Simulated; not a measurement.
Crystal: BaPbO3.

```
Pb Ba O
1.0
     4.36222    0.00000    0.00000
     0.00000    4.36222    0.00000
     0.00000    0.00000    4.36222
Pb Ba O
1 1 3
Direct
  0.00000 0.00000 0.00000
  0.50000 0.50000 0.50000
  0.50000 0.00000 0.00000
  0.00000 0.00000 0.50000
  0.00000 0.50000 0.00000
```

The cell comes from a database or a generator and needn't be the stable form of this composition.

```yaml
Program: an electronic-structure code
Task: relaxation of cell and atoms
Functional: PBEsol
Dispersion: D4
Potentials_or_basis: built-in PAW
Cutoff: "420 eV (not typed: the program's choice for these potentials)"
k_mesh: 6 × 6 × 6
Occupations: fermi-dirac, width 0.05 eV
Spin: no spin polarisation
```

At the start: volume 16.60 Å³/atom.

Where does the relaxation end?

It ends after 7 steps and the volume is 15.51 Å³/atom (-6.6 %); space group Pm-3m (No. 221, to 0.05 Å).

Step by step:
| step | energy change (eV) | largest force (eV/Å) | volume (Å³) |
| --- | --- | --- | --- |
| 1 | 0.0000 | 0.0000 | 83.01 |
| 2 | -0.1264 | 0.0000 | 76.09 |
| 3 | -0.1336 | 0.0000 | 77.99 |
| 4 | -0.1347 | 0.0000 | 77.75 |
| 5 | -0.1231 | 0.0000 | 77.75 |
| 6 | -0.1239 | 0.0000 | 77.56 |
| 7 | -0.1233 | 0.0000 | 77.56 |

Final structure:
```xyz
5
Lattice="4.2646 0.0000 0.0000 0.0000 4.2646 0.0000 0.0000 0.0000 4.2646" Properties=species:S:1:pos:R:3 pbc="T T T"
Pb    0.0000    0.0000    0.0000
Ba    2.1323    2.1323    2.1323
O     2.1323    0.0000    0.0000
O     0.0000    0.0000    2.1323
O     0.0000    2.1323    0.0000
```

Caveat: the plane-wave basis is chosen anew once the cell has moved, so the energies of steps on either side of that aren't comparable; the pressure holds a Pulay correction of +0.5 GPa for the finite cutoff; pairwise dispersion overbinds metals, which lowers pressure and volume; the PAW data sets come from PBE, with cores solved anew for the run's functional, which leaves a small shift of forces and pressure.

Time and hardware: the PBEsol+D4 cell relaxation behind this (5 atoms in its input) took 5.2 s of wall time on 2 threads of AMD EPYC 9R45 (Zen 5), with a peak memory of 0.47 GiB. The command was `dft run input.yaml --threads 2 --pin off --max-ram 5632MiB --backend cpu --events-out ev --progress --plain --runs-dir out`. The host was shared, and the program was a development build.
